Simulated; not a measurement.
**Bands of TiCd**

```yaml
crystal:
  lattice:
    - [2.90400, 0.00000, 0.00000]
    - [0.00000, 2.90400, 0.00000]
    - [0.00000, 0.00000, 8.95400]
  atoms:
    - { symbol: Ti, position: [0.00000, 0.50000, 0.60800] }
    - { symbol: Ti, position: [0.50000, 0.00000, 0.39200] }
    - { symbol: Cd, position: [0.00000, 0.50000, 0.13000] }
    - { symbol: Cd, position: [0.50000, 0.00000, 0.87000] }
```

Atom numbers follow the list: Ti1, Ti2, Cd3, Cd4.

The cell is COD entry 1525204, as deposited and not checked against the literature; nothing was relaxed.

These are results of DFT, PBE, all-electron LAPW, scalar-relativistic, not measurements.

The runs use a Γ-centred 14×14×5 k mesh, Fermi–Dirac smearing of 0.05 eV, basis error target 1 meV/atom, no spin polarisation.

Points in fractions of the reciprocal vectors of this cell: Γ (0, 0, 0), X (0, 0.5, 0), M (0.5, 0.5, 0), Z (0, 0, 0.5), R (0, 0.5, 0.5), A (0.5, 0.5, 0.5). The path joins them by straight lines in the order Γ–X–M–Γ–Z–R–A–Z–X; legs that retrace an earlier one aren't tabulated. Energies are in eV from the Fermi level.

Question: Metal or insulator at this level of theory?

Answer: No gap opens: metallic or semimetallic.

Question: Tabulate bands 29 to 35, counted from the lowest band of the run, along the path.

Answer: 
```tsv
k (1/Å)	point	band 29	band 30	band 31	band 32	band 33	band 34	band 35
0.00	Γ	-4.91	-1.96	-1.51	-0.34	0.03	1.16	1.16
0.27		-4.53	-1.75	-1.37	-0.33	0.22	1.00	1.18
0.54		-3.55	-1.32	-0.96	-0.61	0.67	0.76	1.18
0.81		-2.43	-1.15	-1.00	-0.76	-0.11	0.67	1.05
1.08	X	-2.34	-2.34	-1.04	-1.04	0.26	0.26	0.98
1.35		-2.08	-2.08	-0.97	-0.97	0.18	0.18	0.84
1.62		-1.43	-1.43	-1.04	-1.04	0.26	0.26	1.09
1.89		-1.41	-1.41	-0.03	-0.03	0.40	0.40	1.96
2.16	M	-1.39	-1.39	0.75	0.75	0.83	0.83	2.06
2.55		-1.71	-1.07	-0.78	-0.68	0.88	1.00	1.82
2.93		-2.55	-0.86	-0.73	-0.47	0.48	0.74	1.11
3.31		-4.17	-1.53	-1.23	-0.22	0.25	0.86	1.17
3.69	Γ	-4.91	-1.96	-1.51	-0.34	0.03	1.16	1.16
3.78		-4.67	-2.01	-1.51	-0.44	0.03	1.16	1.16
3.87		-4.20	-2.18	-1.51	-0.65	0.03	1.16	1.16
3.96		-3.67	-2.50	-1.51	-0.84	0.03	1.16	1.16
4.04	Z	-3.32	-2.78	-1.51	-0.90	0.03	1.17	1.17
4.31		-2.99	-2.62	-1.37	-0.72	0.14	1.16	1.19
4.59		-2.26	-2.25	-1.03	-0.40	0.46	1.06	1.18
4.86		-2.07	-1.75	-0.85	-0.29	-0.14	0.71	1.05
5.13	R	-1.98	-1.98	-1.56	-1.56	0.30	0.30	0.98
5.40		-1.87	-1.87	-1.34	-1.34	0.24	0.24	1.00
5.67		-1.76	-1.76	-1.05	-1.05	0.59	0.59	1.26
5.94		-1.24	-1.24	-0.85	-0.85	1.69	1.69	1.87
6.21	A	-1.21	-1.21	-0.24	-0.24	2.03	2.03	2.66
6.59		-1.63	-1.30	-0.98	0.30	0.74	1.30	1.55
6.97		-1.68	-1.39	-0.73	0.02	0.57	0.63	0.65
7.36		-2.67	-2.44	-1.23	-0.55	0.24	0.88	1.40
7.74	Z	-3.32	-2.78	-1.51	-0.90	0.03	1.17	1.17
8.02		-3.37	-2.30	-1.37	-0.68	0.14	1.15	1.19
8.31		-3.07	-1.59	-1.01	-0.49	0.54	0.92	1.18
8.59		-2.38	-1.27	-0.97	-0.65	-0.12	0.67	1.05
8.88	X	-2.34	-2.34	-1.04	-1.04	0.26	0.26	0.98
```

Timing: the run behind this (4 atoms in its input) needed 34 s of wall time on one thread (processor not recorded). The program was a development build.
